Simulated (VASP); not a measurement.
# Mn3Si: single point with PBE

Mn3Si:

```
Mn Si
1.0
     0.00000    2.86100    2.86100
     2.86100    0.00000    2.86100
     2.86100    2.86100    0.00000
Mn Si
3 1
Direct
  0.50000 0.50000 0.50000
  0.25000 0.25000 0.25000
  0.75000 0.75000 0.75000
  0.00000 0.00000 0.00000
```

```json
{
  "Program": "VASP 6.6.1",
  "Task": "single point",
  "Functional": "PBE",
  "Potentials or basis": "VASP PAW PBE potentials, release 64 (Mn_pv, Si)",
  "Cutoff": "520 eV",
  "k mesh": "12 × 12 × 12",
  "Occupations": "gaussian, width 0.05 eV",
  "Spin": "no spin polarisation",
  "Dipole correction": "no",
  "Further INCAR settings": "ALGO = Normal; EDIFF = 1e-07; NBANDS = 30"
}
```

```yaml
Pressure: -17.6 GPa
Band_gap_on_the_k_mesh: none (metal or under the smearing width)
```

Levels at points of the mesh, in eV from the Fermi level:
| k point | band 19 | band 20 | band 21 | band 22 | band 23 | band 24 |
| --- | --- | --- | --- | --- | --- | --- |
| (0.00, 0.00, 0.00) | 0.31 | 0.31 | 0.31 | 0.45 | 0.45 | 1.00 |
| (0.50, 0.00, 0.00) | -0.85 | -0.84 | -0.84 | 0.33 | 0.33 | 0.54 |
| (0.50, 0.50, 0.00) | -1.19 | -0.52 | -0.52 | 0.01 | 0.28 | 0.34 |

Run time: 2.1 min on 1 thread of Intel(R) Xeon(R) Platinum 8488C (Sapphire Rapids) (shared host), peak memory 0.21 GiB.

Caveat: so large a pressure means that the cell lies far from this level's equilibrium, or that cutoff or potentials fall short. Spin polarisation is off, so any magnetic state and its effect on volume and gap are missing.
